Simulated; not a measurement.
## Na3PaF8: field gradients at two levels of theory

Cell: a measured structure from the Crystallography Open Database (COD), ions relaxed with PBE at fixed cell.

```cif
data_Na3PaF8
_symmetry_space_group_name_H-M 'I4/mmm'
_symmetry_Int_Tables_number 139
_cell_length_a 5.4415
_cell_length_b 5.4415
_cell_length_c 10.8482
_cell_angle_alpha 90.000
_cell_angle_beta 90.000
_cell_angle_gamma 90.000
loop_
_atom_site_label
_atom_site_type_symbol
_atom_site_symmetry_multiplicity
_atom_site_Wyckoff_symbol
_atom_site_fract_x
_atom_site_fract_y
_atom_site_fract_z
Na1 Na 4 d 0.5000 0.0000 0.2500
Na3 Na 2 b 0.0000 0.0000 0.5000
Pa Pa 2 a 0.0000 0.0000 0.0000
F F 16 m 0.2349 0.2349 0.1178
```

One atom of each set is listed; the run and its k-mesh use a cell of 12 atoms with edges of 6.65, 6.65, 6.65 Å.

First run. All values are calculated (DFT, PBE, plane waves and PAW, scalar-relativistic, 420 eV cutoff, Γ-centred 5×5×5 k-points, Fermi–Dirac smearing 0.02 eV), not measured.

| site | V_zz (10²¹ V/m²) | η |
| --- | --- | --- |
| Na1 | -0.085 | 0.00 |
| Na3 | 0.22 | 0.00 |
| Pa | -0.075 | 0.00 |
| F | 4.54 | 0.01 |

Second run. The same atoms and settings, except that the functional is r2SCAN and the cutoff is 500 eV.

Q: Given the first result, estimate the second.

A: 

```
site    V_zz     η  change of V_zz
 Na1  -0.078  0.00           +0.01
 Na3    0.21  0.00           -0.01
  Pa  -0.068  0.00           +0.01
   F    4.64  0.00           +0.10
```

The largest change of V_zz is on F, from 4.54 to 4.64. In per cent, |V_zz| changes by +2 on F (all sites that start above 0.5).

Spin–orbit coupling is left out, which shifts gradients on Pa by tens of per cent.

Of two timed runs behind this (inputs of 12 atoms), the shorter needed 18 s of wall time and the longer 27 s, on one thread of Intel Xeon 6975P-C (Granite Rapids). Launch command: `dft run input.yaml --threads 1 --pin off --max-ram 3072MiB --backend cpu --events-out ev --progress --plain --runs-dir out`. The hosts were shared, so the times are rough. The program was a development build.
